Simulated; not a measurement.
The system is FeClO.

```
Fe Cl O
1.0
     3.30000    0.00000    0.00000
     0.00000    3.75000    0.00000
     0.00000    0.00000    7.65000
Fe Cl O
2 2 2
Direct
  0.50000 0.00000 0.90300
  0.00000 0.50000 0.09700
  0.00000 0.00000 0.69500
  0.50000 0.50000 0.30500
  0.00000 0.00000 0.08300
  0.50000 0.50000 0.91700
```

Base run:

- Program: an electronic-structure code
- Functional: PBEsol
- Potentials or basis: built-in PAW
- Cutoff: 420 eV (not typed: the program's choice for these potentials)
- k mesh: 8 × 7 × 4
- Occupations: fermi-dirac, width 0.05 eV
- Spin: no spin polarisation

Its results: band gap on the k mesh none (metal or under the smearing width); pressure -11.9 GPa; largest force 1.945 eV/Å.

Task: The run is repeated on the same cell with these changes: spin from no spin polarisation to collinear spin, random start. What comes out?

Result: Band gap on the k mesh none (metal or under the smearing width); pressure 0.1 GPa; net moment 0.00 μB per cell; site moments Fe +2.80, -2.80; Cl +0.16, -0.16; O -0.06, +0.06 μB; largest force 0.959 eV/Å.

Caveats: this functional lacks dispersion, which binds the layers, so the pressure and a relaxed spacing across them are unreliable; semilocal functionals often make such compounds metallic where correlation or magnetic order opens a gap, which also shifts bond lengths; the PAW data sets come from PBE, with cores solved anew for the run's functional, which leaves a small shift of forces and pressure; forces of over 1 eV/Å show positions far from the minimum, so gaps and moduli don't describe the material at rest (some runs); the starting moments weren't kept (some runs).

Time and hardware: of two timed runs behind this (PBEsol single point; inputs of 6 atoms), the shorter needed 8.9 s of wall time and the longer 74 s, on 2 threads of Arm Neoverse V1. Launch command: `dft run input.yaml --threads 2 --pin off --max-ram 5632MiB --backend cpu --events-out ev --progress --plain --runs-dir out`. The hosts were shared, and the program was a development build.
